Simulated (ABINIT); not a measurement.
Sn2Pt:

```xyz
3
Lattice="0.0000 3.2125 3.2125 3.2125 0.0000 3.2125 3.2125 3.2125 0.0000" Properties=species:S:1:pos:R:3 pbc="T T T"
Pt    0.0000    0.0000    0.0000
Sn    4.8187    4.8187    4.8187
Sn    1.6062    1.6062    1.6062
```

Base run:

| Quantity | Value |
| --- | --- |
| Program | ABINIT 10.8.3 (patched build) |
| Functional | r2SCAN |
| Potentials or basis | JTH PAW PBE v2.0 |
| Cutoff | 707 eV |
| k mesh | 7 × 7 × 7 |
| Occupations | fermi-dirac, width 0.05 eV |
| Spin | no spin polarisation |

Its results: band gap on the k mesh none (metal or under the smearing width); pressure 3.1 GPa.

The run is repeated on the same cell with these changes: functional from r2SCAN to revPBE. What comes out?

Band gap on the k mesh none (metal or under the smearing width); pressure 7.7 GPa.

Caveats: the PAW data sets were made with another functional, which shifts forces and pressure a little.

Wall-clock times with 3 atoms in the input: revPBE single point, 1.7 min; r2SCAN single point, 3.8 min. They ran on one thread of Arm Neoverse V1. The times give a sense of scale, and aren't a controlled comparison. The hosts were shared with other jobs, which can slow a run.
